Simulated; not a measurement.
# Ti3AlN under changes of volume

One of the cells (13.956 Å³/atom); the others are scaled copies at fixed shape and fractional positions:

```
Ti Al N
1.0
     4.11701    0.00000    0.00000
     0.00000    4.11701    0.00000
     0.00000    0.00000    4.11701
Ti Al N
3 1 1
Direct
  0.00000 0.50000 0.50000
  0.50000 0.50000 0.00000
  0.50000 0.00000 0.50000
  0.00000 0.00000 0.00000
  0.50000 0.50000 0.50000
```

The cell comes from a database or a generator and needn't be the stable form of this composition.

```yaml
Program: an electronic-structure code
Functional: PBE
Potentials_or_basis: built-in PAW
Cutoff: "420 eV (not typed: the program's choice for these potentials)"
k_mesh: 7 × 7 × 7
Occupations: fermi-dirac, width 0.05 eV
Spin: no spin polarisation
```

```csv
volume (Å³/atom),energy over the lowest point (meV/atom),pressure (GPa)
13.119,34.84,12.9
13.398,16.35,8.6
13.677,4.96,4.7
13.956,0.00,1.2
14.236,0.84,-2.0
14.515,6.94,-4.8
14.794,?,?
```

Problem. What does the run at 14.794 Å³/atom give?

Solution. Energy over the lowest point 17.78 meV/atom; pressure -7.4 GPa.

Worked out: A Birch-Murnaghan fit of order 3 (a polynomial in V^(-2/3)) to the other rows has its minimum at 14.05 Å³/atom with B0 = V·E''(V) = 162 GPa and B' = 4.1. It gives 17.78 meV/atom at 14.794 Å³/atom, against the run's 17.78, and -dE/dV = -7.5 GPa, against -7.4.

Energies are extrapolated to zero smearing.

Cost: 7 timed runs behind this (PBE single point; inputs of 5 atoms) took 1.3 to 1.9 s of wall time each (median 1.5 s), on 2 threads of Arm Neoverse V1. Launch command: `dft run input.yaml --threads 2 --pin off --max-ram 5120MiB --backend cpu --events-out ev --progress --plain --runs-dir out`. The hosts were shared, and the program was a development build.
